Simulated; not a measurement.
# CuCl: stress in a strained cell

CuCl is deformed so: equal xy, yz and zx engineering shear strains of +2 %. What stress and forces result, by LAPW, PAW and all-electron datasets made for the crystal?

Computed with an electronic-structure code (DFT PBE, scalar-relativistic, unless a step's input says otherwise).

### 1 The system as given

It takes space group P6_3mc (No. 186, hexagonal). The conventional cell has a = 3.910 Å, b = 3.910 Å, c = 6.420 Å, α = 90.00°, β = 90.00°, γ = 120.00°. Cu (site symmetry 3m) has 4 Cl at 2.38 to 2.47 Å as nearest neighbours. Cl (site symmetry 3m) is surrounded by 4 Cu at 2.38 to 2.47 Å.

As a file:

```cif
data_structure
_symmetry_space_group_name_H-M 'P6_3mc'
_symmetry_Int_Tables_number 186
_cell_length_a 3.9100
_cell_length_b 3.9100
_cell_length_c 6.4200
_cell_angle_alpha 90.000
_cell_angle_beta 90.000
_cell_angle_gamma 120.000
_cell_volume 85.00
loop_
_atom_site_label
_atom_site_type_symbol
_atom_site_symmetry_multiplicity
_atom_site_Wyckoff_symbol
_atom_site_fract_x
_atom_site_fract_y
_atom_site_fract_z
_atom_site_occupancy
Cu1 Cu 2 b 0.33333 0.66667 0.00000 1
Cl1 Cl 2 b 0.33333 0.66667 0.38500 1
```

The file gives the conventional cell by its symmetry; the runs use the cell typed in the input.

Atoms are numbered in the order of the input: Cu1, Cu2, Cl3, Cl4.

### 2 The deformed structure

Space group P6_3mc before, P1 after.

### 3 Full-potential LAPW

input.yaml reads:

```yaml
crystal:
  lattice:
    - [3.9100002906, 0.0391000029, 0.0391000029]
    - [-1.9211385495, 3.366609579, 0.0143115944]
    - [0.0642, 0.0642, 6.42]
  atoms:
    - { symbol: Cu, position: [0.3333333333, 0.6666666667, 0.0] }
    - { symbol: Cu, position: [0.6666666667, 0.3333333333, 0.5] }
    - { symbol: Cl, position: [0.3333333333, 0.6666666667, 0.385] }
    - { symbol: Cl, position: [0.6666666667, 0.3333333333, 0.885] }
kpoints:
  mp_grid: { grid: [12, 12, 7] }
  band_path:
    path:
      - [0.0, 0.0, 0.0]
      - [0.0, -0.5, 0.0]
      - [0.0, 0.0, 0.5]
      - [0.0, 0.0, 0.0]
      - [-0.5, 0.0, 0.0]
      - [-0.5, 0.5, -0.5]
      - [0.0, 0.0, 0.0]
      - [-0.5, 0.0, -0.5]
      - [-0.5, 0.5, 0.0]
    npoints: 5
scf:
  occupations: { method: fermi_dirac, width: 0.03 }
hamiltonian:
  xc: pbe
  pseudopotentials: { kind: all_electron, lapw: { basis_error: 0.001 } }
output:
  forces: true
  stress: true
  eigenvalues: true
```

Started as:

```bash
$ dft run input.yaml --threads 1 --pin off --max-ram 6144MiB --backend cpu --events-out ev --progress --plain --runs-dir out
```

### 4 PAW with frozen cores

input.yaml reads:

```yaml
crystal:
  lattice:
    - [3.9100002906, 0.0391000029, 0.0391000029]
    - [-1.9211385495, 3.366609579, 0.0143115944]
    - [0.0642, 0.0642, 6.42]
  atoms:
    - { symbol: Cu, position: [0.3333333333, 0.6666666667, 0.0] }
    - { symbol: Cu, position: [0.6666666667, 0.3333333333, 0.5] }
    - { symbol: Cl, position: [0.3333333333, 0.6666666667, 0.385] }
    - { symbol: Cl, position: [0.6666666667, 0.3333333333, 0.885] }
kpoints:
  mp_grid: { grid: [12, 12, 7] }
scf:
  occupations: { method: fermi_dirac, width: 0.03 }
hamiltonian:
  xc: pbe
  pseudopotentials: { kind: paw }
output:
  forces: true
  stress: true
  eigenvalues: true
  efg: { contact_densities: true }
```

### 5 Datasets made for this crystal

Edit input.yaml of step 4 so:

```diff
@@ -16,3 +16,3 @@
   xc: pbe
-  pseudopotentials: { kind: paw }
+  pseudopotentials: { kind: all_electron, datasets: crystal }
 output:
```

(Steps that only read results are left out.)

What does the calculation give? Wanted: pressure; largest shear or deviatoric stress.

**Answer**, as computed:

```
                                 quantity                                              value
                                 pressure  LAPW -2.37, PAW -2.40, crystal datasets -2.38 GPa
largest shear or deviatoric stress (LAPW)                                           0.46 GPa
```

In words: The largest part of the stress beyond the pressure is 0.46 GPa in size, in the xy component; the atoms are carried along and not relaxed. No run of the undeformed cell stands beside it, so the pressure holds what the given cell had before the change. PAW: stress within 0.03 GPa of LAPW, forces within 1 meV/Å. Crystal datasets: stress within 0.01 GPa of LAPW, forces within 1 meV/Å.

Time and hardware: 3 timed runs behind this (inputs of 4 atoms) took 54 s to 8.9 min of wall time each, on one thread of Intel Xeon 6975P-C (Granite Rapids). The hosts were shared with other jobs. The program was a development build.
